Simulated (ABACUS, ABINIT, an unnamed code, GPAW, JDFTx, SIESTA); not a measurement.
# One calculation of SnSeS, 6 ways

```
Sn Se S
1.0
     3.76020    0.00000    0.00000
    -1.88010    3.25643    0.00000
     0.00000    0.00000    6.36403
Sn Se S
1 1 1
Direct
  0.32492 0.64884 0.00500
  0.00258 0.00641 0.75804
  0.65970 0.32784 0.23482
```

The cell comes from a database or a generator and needn't be the stable form of this composition.

Atoms were shifted at random by some hundredths of an Å from the given cell, which wasn't relaxed again for these runs.

Alike in all runs: task single point; functional PBEsol; k mesh 8 × 8 × 4; occupations fermi-dirac, width 0.05 eV; no spin polarisation; no spin-orbit coupling. Pressure is positive in compression and, in plane waves, holds the error of the finite cutoff.

| program and potentials | plane-wave cutoff (eV) | notes | band gap (eV) | pressure (GPa) | largest force (eV/Å) | energy over the undisturbed cell (meV/atom) |
| --- | --- | --- | --- | --- | --- | --- |
| unnamed code, all-electron LAPW, scalar-relativistic | - | - | 0.87 | -0.56 | 0.494 | - |
| JDFTx, PseudoDojo-SR-PBEsol-0.4.1-standard with smoothed tails | 1170 | 12 valence electrons an atom on average | 0.86 | -0.33 | 0.502 | 5.50 |
| ABINIT, PseudoDojo NC SR PBEsol v0.4.1 standard | 1170 | 12 valence electrons an atom on average | 0.86 | -0.33 | 0.502 | - |
| SIESTA, files PseudoDojo sr-pbesol-0.4.1-standard, DZP (energy shift 0.003 Ry; two zetas on semicore shells) | - | atomic basis; 12 valence electrons an atom on average | 0.92 | 1.13 | 0.827 | 7.77 |
| ABACUS, PseudoDojo NC SR 0.4.1 PBEsol standard, plane waves | 1184 | 12 valence electrons an atom on average | 0.86 | -0.34 | 0.502 | 5.51 |
| GPAW, PAW data sets generated for this functional | 600 | 8.67 valence electrons an atom on average | 0.88 | -0.77 | 0.492 | 5.36 |

Force on atom 1 (Sn), eV/Å:

```csv
program and potentials,x,y,z
"unnamed code, all-electron LAPW, scalar-relativistic",-0.059,0.372,0.319
"JDFTx, PseudoDojo-SR-PBEsol-0.4.1-standard with smoothed tails",-0.061,0.381,0.322
"ABINIT, PseudoDojo NC SR PBEsol v0.4.1 standard",-0.061,0.381,0.322
"SIESTA, files PseudoDojo sr-pbesol-0.4.1-standard, DZP (energy shift 0.003 Ry; two zetas on semicore shells)",-0.068,0.432,0.592
"ABACUS, PseudoDojo NC SR 0.4.1 PBEsol standard, plane waves",-0.061,0.381,0.322
"GPAW, PAW data sets generated for this functional",-0.059,0.372,0.317
```

The band gap spans 0.86 (ABACUS, PseudoDojo NC SR 0.4.1 PBEsol standard, plane waves) to 0.92 eV (SIESTA, files PseudoDojo sr-pbesol-0.4.1-standard, DZP (energy shift 0.003 Ry; two zetas on semicore shells)), with all-electron results at 0.87. The pressure spans -0.77 (GPAW, PAW data sets generated for this functional) to 1.13 GPa (SIESTA, files PseudoDojo sr-pbesol-0.4.1-standard, DZP (energy shift 0.003 Ry; two zetas on semicore shells)), with all-electron results at -0.56. Spin-orbit coupling, left out here, moves the band edges of heavy atoms. The gap is indirect and read on the mesh alone. Rows in atomic bases carry the error of their basis and grid, which can be large.

Differences between rows come from potentials, basis sets and numerical settings, since the functional is the same but for its coding. Runs on potential files found faulty are left out.

Wall time of the runs with 3 atoms in the input: PBEsol single point in the unnamed code, 82 s on 2 threads. They ran on various Arm Neoverse and Intel Xeon processors. The hosts were shared with other jobs. The unnamed code was a development build.
